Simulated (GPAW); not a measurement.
Runs of GPAW 26.7.0 on NbC (Niobocarbide). The structure is cubic, space group Fm-3m (No. 225). Conventional cell: a = 4.469 Å, b = 4.469 Å, c = 4.469 Å, α = 90.00°, β = 90.00°, γ = 90.00°. Nb (site symmetry m-3m) has 6 C at 2.23 Å as nearest neighbours. C (site symmetry m-3m) has 6 Nb at 2.23 Å as nearest neighbours. 

```csv
task,level,potentials or basis,spin,cell,k mesh,smearing,optimizer,fmax,max steps,convergence,target pressure,gap on the mesh (eV),pressure (GPa),relaxed volume (Å³/atom)
relaxation of cell and atoms,RPBE+D4,"the program's PAW data sets (release 1.2.1) made for this functional, pw",off,relaxed,10 × 10 × 10,fermi-dirac 0.05 eV,BFGS,0.05 eV/Å,100,density=1e-05 forces=0.0001,-,none,0.1,10.97
relaxation of cell and atoms,RPBE+D3(BJ),"the program's PAW data sets (release 1.2.1) made for this functional, pw",off,relaxed to 20 GPa,10 × 10 × 10,fermi-dirac 0.05 eV,BFGS,0.05 eV/Å,40,density=1e-05 forces=0.0001,20 GPa,none,19.6,-
relaxation of cell and atoms,BLYP+D4,"PAW data sets generated in the run's folder for this functional, pw",off,relaxed,10 × 10 × 10,fermi-dirac 0.05 eV,FIRE,0.02 eV/Å,100,density=1e-05 forces=0.0001,-,none,0.1,11.18
relaxation of cell and atoms,PBEsol+D4,"PAW data sets generated in the run's folder for this functional, pw",off,relaxed,10 × 10 × 10,fermi-dirac 0.05 eV,BFGS,0.02 eV/Å,100,density=1e-05 forces=0.0001,-,none,0.2,(c)
relaxation of cell and atoms,revPBE+D3(BJ),"the program's PAW data sets (release 1.2.1) made for this functional, pw",off,relaxed,10 × 10 × 10,fermi-dirac 0.05 eV,BFGS,0.02 eV/Å,100,density=1e-05 forces=0.0001,-,none,0.2,(b)
relaxation of cell and atoms,BLYP+D3(BJ),"PAW data sets generated in the run's folder for this functional, pw",off,relaxed,10 × 10 × 10,fermi-dirac 0.05 eV,FIRE,0.05 eV/Å,60,density=1e-05 forces=0.0001,-,none,0.0,10.94
relaxation of cell and atoms,revPBE+D4,"the program's PAW data sets (release 1.2.1) made for this functional, pw",off,relaxed,10 × 10 × 10,fermi-dirac 0.05 eV,LBFGS,0.02 eV/Å,60,density=1e-05 forces=0.0001,-,none,0.1,10.96
single point,LDA,"the program's PAW data sets (release 1.2.1) made for this functional, pw",off,as given,10 × 10 × 10,gaussian 0.02 eV,-,-,-,-,-,none,(a),-
single point,PBEsol,"PAW data sets generated in the run's folder for this functional, pw",off,as given,10 × 10 × 10,gaussian 0.05 eV,-,-,-,-,-,none,-5.7,-
relaxation of cell and atoms,PBEsol+D3(BJ),"PAW data sets generated in the run's folder for this functional, pw",off,relaxed to 1 GPa,10 × 10 × 10,fermi-dirac 0.05 eV,FIRE,0.05 eV/Å,60,density=1e-05 forces=0.0001,1 GPa,none,0.6,-
```

Alike in all rows: cutoff (eV) 800.

Fill in the values left out.

(a) -11.4; (b) 10.82; (c) 10.85.

Caveats: the real-space grid changes only in steps as the cell moves (some runs); pairwise dispersion overbinds metals, which lowers pressure and volume (some runs).

A k mesh can miss the band edges, and the runs leave out spin-orbit coupling on Nb.

A gap of «none» marks a metal or a gap under the smearing width.

Runs at the PBE level aren't shown here.

Timing: 10 timed runs behind this (inputs of 2 atoms) took 17 s to 3.3 min of wall time each (median 1.8 min), on one thread of Intel Xeon Platinum 8259CL (Skylake/Cascade Lake) or Intel Xeon Platinum 8488C (Sapphire Rapids). Among them: LDA single point, 17 s; revPBE+D3(BJ) cell relaxation, 72 s; BLYP+D4 cell relaxation, 91 s; BLYP+D3(BJ) cell relaxation, 2.1 min; RPBE+D4 cell relaxation, 2.9 min; PBEsol+D3(BJ) cell relaxation, 3.3 min. Each time covers all that its run computed. The hosts were shared, so the times are rough.
